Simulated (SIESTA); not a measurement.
## TlBr under changes of volume

One of the cells (32.153 Å³/atom); the others are scaled copies at fixed shape and fractional positions:

```
CELL_PARAMETERS angstrom
4.00636 0.00000 0.00000
0.00000 4.00636 0.00000
0.00000 0.00000 4.00636
ATOMIC_POSITIONS crystal
Tl 0.00000 0.00000 0.00000
Br 0.50000 0.50000 0.50000
```

```yaml
Program: SIESTA 5.4.2
Functional: PBE
Potentials_or_basis: PseudoDojo 0.4 standard (PBE files)
Basis: DZP (energy shift 0.002 Ry; radii capped at 9.5 bohr)
Grid_cutoff: 500 Ry
Energy_shift: 0.002 Ry
k_mesh: 7 × 7 × 7
Occupations: fermi-dirac, width 0.05 eV
Spin: no spin polarisation
```

```csv
volume (Å³/atom),energy over the lowest point (meV/atom),pressure (GPa),gap on the mesh (eV)
29.631,31.30,3.2,2.24
30.262,20.17,2.5,2.27
30.892,11.76,1.8,2.30
32.153,2.01,0.7,2.36
32.783,?,?,?
33.414,0.00,-0.1,2.41
```

What does the run at 32.783 Å³/atom give?

Energy over the lowest point 0.19 meV/atom; pressure 0.3 GPa; gap on the mesh 2.39 eV.

Worked out: A Birch-Murnaghan fit of order 3 (a polynomial in V^(-2/3)) to the other rows has its minimum at 33.15 Å³/atom with B0 = V·E''(V) = 22 GPa and B' = 5.0. It gives 0.14 meV/atom at 32.783 Å³/atom, against the run's 0.19, and -dE/dV = 0.2 GPa, against 0.3. A straight line through the other rows of the gap, of slope 1.43 eV per unit of ln V (its deformation potential), gives 2.38 eV, against the run's 2.39.

Energies are extrapolated to zero smearing.

Caveats: semicore shells carry a single zeta, which can move pressures by several GPa and volumes by a few percent; spin-orbit coupling is left out, which as a rule narrows the gap of such compounds by several tenths of an eV; an odd mesh through Γ misses points on the zone boundary, where band edges often lie; the basis of atomic orbitals isn't converged, which shifts pressures, moduli and gaps.

Time and hardware: 6 timed runs behind this (PBE single point; inputs of 2 atoms) took 29 to 36 s of wall time each (median 32 s), on one thread of Arm Neoverse V1. Launch command: `siesta TlBr.fdf > TlBr.out 2>&1`. The hosts were shared with other jobs, which can slow a run.
